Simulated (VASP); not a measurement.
# Mg3Sb2 (P-3m1) in VASP: settings compared, part 2 of 3

VASP 6.6.1.

**4. Single point, PBE**

The input, INCAR:

```
SYSTEM = Mg3Sb2
  PREC = Accurate
  ENCUT = 520
  EDIFF = 1E-6
  ISMEAR = 0
  SIGMA = 0.011
  LREAL = .False.
  LASPH = .True.
  NELM = 100
  ALGO = Normal
  ISIF = 2
  LWAVE = .False.
  LCHARG = .False.
  GGA = PE
  NBANDS = 16
```

The input, KPOINTS:

```
Automatic mesh
0
Gamma
  7 7 4
  0 0 0
```

The input, POSCAR:

```
Mg3Sb2
1.0
    4.5820000000      0.0000000000      0.0000000000
   -2.2910000000      3.9681284001      0.0000000000
    0.0000000000      0.0000000000      7.2440000000
Sb Mg
2 3
Direct
    0.6666666667      0.3333333333      0.7650000000
    0.3333333333      0.6666666667      0.2350000000
    0.0000000000      0.0000000000      0.0000000000
    0.6666666667      0.3333333333      0.3700000000
    0.3333333333      0.6666666667      0.6300000000
```

The run is started by

```bash
cat potpaw_PBE.64/Sb/POTCAR potpaw_PBE.64/Mg/POTCAR > POTCAR
mpirun -np 1 vasp_std > vasp.out
```

Run time: 31 s. Hardware: 1 thread of AMD EPYC 9R45 (Zen 5), shared host; peak memory 0.23 GiB.

Results (log left out):

```
Free energy            : -14.6039 eV
Pressure               : 1.0 GPa
Largest force          : 0.497 eV/Å
Band gap on the k mesh : 0.34 eV, indirect (least direct gap 1.17 eV)
```

Forces on the atoms (eV/Å):
```
Sb   0.000  0.000  0.497
Sb   0.000  0.000 -0.497
Mg   0.000  0.000  0.000
Mg   0.000  0.000 -0.152
Mg   0.000  0.000  0.152
```

Stress tensor (GPa, compression positive):
```
0.72 0.00 0.00
0.00 0.72 0.00
0.00 0.00 1.43
```

Levels at points of the mesh, in eV from the valence-band top:
| k point | band 5 | band 6 | band 7 | band 8 | band 9 | band 10 | band 11 | band 12 |
| --- | --- | --- | --- | --- | --- | --- | --- | --- |
| (0.00, 0.00, 0.00) | -1.03 | -0.32 | -0.32 | 0.00 | 1.17 | 1.34 | 3.14 | 3.14 |
| (0.00, 0.00, 0.50) | -0.77 | -0.77 | -0.60 | -0.60 | 1.87 | 1.95 | 2.83 | 2.83 |

Caveat: spin-orbit coupling is left out, which moves the levels of the heavy elements; an odd mesh through Γ misses points on the zone boundary, where band edges often lie. PBE gaps usually lie below the measured ones, often by a third to a half.

**5. Relaxation of cell and atoms, RPBE**

The input, INCAR:

```
SYSTEM = Mg3Sb2
ALGO     = Fast           ! electronic algorithm
EDIFF    = 1E-6           ! SCF threshold, eV
EDIFFG   = -0.01          ! ionic threshold
ENCUT    = 600            ! plane-wave cutoff, eV
GGA      = RP             ! functional
IBRION   = 2              ! ionic algorithm
ISIF     = 3              ! what is computed and relaxed
ISMEAR   = -1             ! smearing method
LASPH    = .True.         ! aspherical terms in the spheres
LCHARG   = .False.        ! write CHGCAR
LREAL    = .False.        ! projectors in reciprocal space
LWAVE    = .False.        ! write WAVECAR
NELM     = 60             ! most SCF steps
NSW      = 40             ! ionic steps
PREC     = Accurate       ! precision mode
SIGMA    = 0.05           ! smearing width, eV
```

The input, KPOINTS:

```
k-points
0
Gamma
  7 7 4
  0 0 0
```

POSCAR is that of step 4.

Potentials or basis: VASP PAW PBE potentials, release 64 (Sb, Mg).

The run is started by

```bash
cat potpaw_PBE.64/Sb/POTCAR potpaw_PBE.64/Mg/POTCAR > POTCAR
mpirun -np 1 vasp_std > vasp.out
```

OUTCAR:

```text
SYSTEM = Mg3Sb2
   EDIFF = 1E-6
   EDIFFG = -0.01
   ENCUT = 600
   GGA = RP
   IBRION = 2
   ISIF = 3
   ISMEAR = -1
   LASPH = .True.
   LREAL = .False.
   NELM = 60
   NSW = 40
   PREC = Accurate

 ion  position               nearest neighbor table
   1  0.667  0.333  0.765-   5 2.82   5 2.82   5 2.82   4 2.86   3 3.15   3 3.15   3 3.15
   2  0.333  0.667  0.235-   4 2.82   4 2.82   4 2.82   5 2.86   3 3.15   3 3.15   3 3.15
   3  0.000  0.000  0.000-   1 3.15   2 3.15   2 3.15   1 3.15   1 3.15   2 3.15
   4  0.667  0.333  0.370-   2 2.82   2 2.82   2 2.82   1 2.86   5 3.25   5 3.25   5 3.25
   5  0.333  0.667  0.630-   1 2.82   1 2.82   1 2.82   2 2.86   4 3.25   4 3.25   4 3.25

  LATTYP: Found a hexagonal cell.
 ALAT       =     4.5820000000
 C/A-ratio  =     1.5809690092

  Lattice vectors:

 A1 = (   4.5820000000,   0.0000000000,   0.0000000000)
 A2 = (  -2.2910000000,   3.9681284001,   0.0000000000)
 A3 = (   0.0000000000,   0.0000000000,   7.2440000000)

Analysis of symmetry for initial positions (statically):
=====================================================================
 Subroutine PRICEL returns:
 Original cell was already a primitive cell.

 Routine SETGRP: Setting up the symmetry group for a
 hexagonal supercell.
[... 448 lines left out ...]

 number of electron      16.0000000 magnetization

 Free energy of the ion-electron system (eV)
  ---------------------------------------------------
  ext. energy  EPLUGINS =         0.00000000
  ---------------------------------------------------
  free energy    TOTEN  =       -13.41963911 eV

  energy without entropy =      -13.41871380  energy(sigma->0) =      -13.41917646

 E-fermi :   4.2965     XC(G=0):  -8.5373

 val. band max:        4.2301579840   @ k =   0.0000   0.0000   0.0000
 cond. band min:       4.4559441485   @ k =   0.0000   0.4286   0.2500
 fundamental gap:      0.2257861645
 Fermi energy:         4.2965485196

 k-point     1 :       0.0000    0.0000    0.0000
  band No.  band energies     occupation
      1      -5.8478      2.00000
      2      -4.6854      2.00000
      3      -0.4970      2.00000
      4       3.1681      2.00000
      5       3.1681      2.00000
      6       3.8419      1.99977
      7       3.8419      1.99977
      8       4.2302      1.58096
      9       5.1907      0.00000
     10       5.4061      0.00000
     11       7.2528      0.00000
     12       7.2528      0.00000
[... 331 lines left out ...]
 k-point    24 :       0.4286   -0.0000    0.5000
  band No.  band energies     occupation
      1      -4.7017      2.00000
      2      -4.6391      2.00000
      3      -0.3867      2.00000
      4      -0.0601      2.00000
      5       2.4860      2.00000
      6       2.5328      2.00000
      7       2.6877      2.00000
      8       2.7576      2.00000
      9       4.6840      0.00086
     10       5.6916      0.00000
     11       6.0785      0.00000
     12       6.6144      0.00000

 [... further k-points ...]

------------------------ aborting loop because EDIFF is reached ----------------------------------------

  FORCE on cell =-STRESS in cart. coord.  units (eV):
  Direction    XX          YY          ZZ          XY          YZ          ZX
  --------------------------------------------------------------------------------------
  -------------------------------------------------------------------------------------
  Total        0.0205167      0.0205167      0.0201135      0.0000000      0.0000000     -0.0000000
  in kB        0.2404246      0.2404246      0.2356989      0.0000000      0.0000000     -0.0000000
  external PRESSURE =       0.2388493 kB  Pullay stress =       0.0000000 kB
[... 20 lines left out ...]
  FREE ENERGIE OF THE ION-ELECTRON SYSTEM (eV)
  ---------------------------------------------------
  free  energy   TOTEN  =       -13.4196391113 eV

  energy  without entropy=      -13.4187138040  energy(sigma->0) =      -13.41917646

 reached required accuracy - stopping structural energy minimisation
```

OSZICAR:

```text
N       E                     dE             d eps       ncg     rms          rms(c)
DAV:   1     0.576696143135E+02    0.57670E+02   -0.57638E+03   672   0.114E+03
DAV:   2    -0.926480111393E+01   -0.66934E+02   -0.61739E+02   812   0.149E+02
DAV:   3    -0.138133165760E+02   -0.45485E+01   -0.43490E+01   892   0.396E+01
DAV:   4    -0.139018131024E+02   -0.88497E-01   -0.88357E-01   804   0.587E+00
[... 61 lines left out ...]
       N       E                     dE             d eps       ncg     rms          rms(c)
DAV:   1    -0.134197486881E+02   -0.15552E-03   -0.29030E-03   788   0.281E-01    0.397E-02
RMM:   2    -0.134196611513E+02    0.87537E-04   -0.16440E-04   672   0.749E-02    0.241E-02
RMM:   3    -0.134196386860E+02    0.22465E-04   -0.11542E-04   672   0.488E-02    0.487E-03
RMM:   4    -0.134196391113E+02   -0.42534E-06   -0.70043E-06   672   0.192E-02
   8 F= -.13419639E+02 E0= -.13419176E+02  d E =-.458239E-04
```

CONTCAR:

```text
Mg3Sb2
   1.00000000000000
     4.6402102582837443    0.0000000000000000   -0.0000000000000000
    -2.3201051291418722    4.0185399625330582   -0.0000000000000000
     0.0000000000000000   -0.0000000000000000    7.3321966519710386
  Sb              Mg
     2     3
Direct
     0.6666666667000030    0.3333333332999970    0.7738125083421407
     0.3333333332999970    0.6666666667000030    0.2261874916578591
     0.0000000000000000    0.0000000000000000    0.0000000000000000
     0.6666666667000030    0.3333333332999970    0.3675437417709556
     0.3333333332999970    0.6666666667000030    0.6324562582290444

  0.00000000E+00  0.00000000E+00  0.00000000E+00
  0.00000000E+00  0.00000000E+00  0.00000000E+00
  0.00000000E+00  0.00000000E+00  0.00000000E+00
  0.00000000E+00  0.00000000E+00  0.00000000E+00
  0.00000000E+00  0.00000000E+00  0.00000000E+00
```

Run time: 2.7 min. Hardware: 1 thread of AMD EPYC 9R45 (Zen 5), shared host; peak memory 0.31 GiB.

Results:

```yaml
Free_energy: -13.4196 eV
Relaxed_volume: 27.34 Å³/atom
Relaxed_cell: a = 4.640 Å, b = 4.640 Å, c = 7.332 Å, α = 90.00°, β = 90.00°, γ = 120.00°
Space_group_after_relaxing_to_0.05_Å: P-3m1 (No. 164)
Energy_gained_by_relaxing: 13.6 meV/atom
Ionic_steps: 8
Pressure_after_relaxing: 0.0 GPa
Band_gap_on_the_k_mesh: 0.23 eV, indirect (least direct gap 0.96 eV)
```

Step by step:
| step | energy change (eV) | largest force (eV/Å) | pressure (GPa) | volume (Å³) |
| --- | --- | --- | --- | --- |
| 1 | 0.0000 | 0.5397 | 2.18 | 131.71 |
| 2 | -0.0586 | 0.1846 | -0.33 | 138.67 |
| 3 | -0.0586 | 0.1956 | -0.25 | 138.42 |
| 4 | -0.0632 | 0.1410 | -0.16 | 137.87 |
| 5 | -0.0673 | 0.0215 | 0.09 | 136.66 |
| 6 | -0.0681 | 0.0046 | -0.03 | 136.90 |
| 7 | -0.0681 | 0.0088 | -0.05 | 136.97 |
| 8 | -0.0682 | 0.0012 | 0.02 | 136.72 |

Final structure:
```
Sb Mg
1.0
     4.64021    0.00000    0.00000
    -2.32011    4.01854    0.00000
     0.00000    0.00000    7.33220
Sb Mg
2 3
Cartesian
  2.3201 1.3395 5.6737
  0.0000 2.6790 1.6585
  0.0000 0.0000 0.0000
  2.3201 1.3395 2.6949
  0.0000 2.6790 4.6373
```

Levels at points of the mesh, in eV from the valence-band top:
```tsv
k point	band 6	band 7	band 8	band 9	band 10	band 11
(0.00, 0.00, 0.00)	-0.39	-0.39	0.00	0.96	1.18	3.02
(0.00, 0.00, 0.50)	-0.77	-0.70	-0.70	1.73	1.76	2.68
```

Caveat: the PAW data sets were made with another functional, which shifts forces and pressure a little; spin-orbit coupling is left out, which moves the levels of the heavy elements; an odd mesh through Γ misses points on the zone boundary, where band edges often lie.

(Continued in part 3 of 3.)
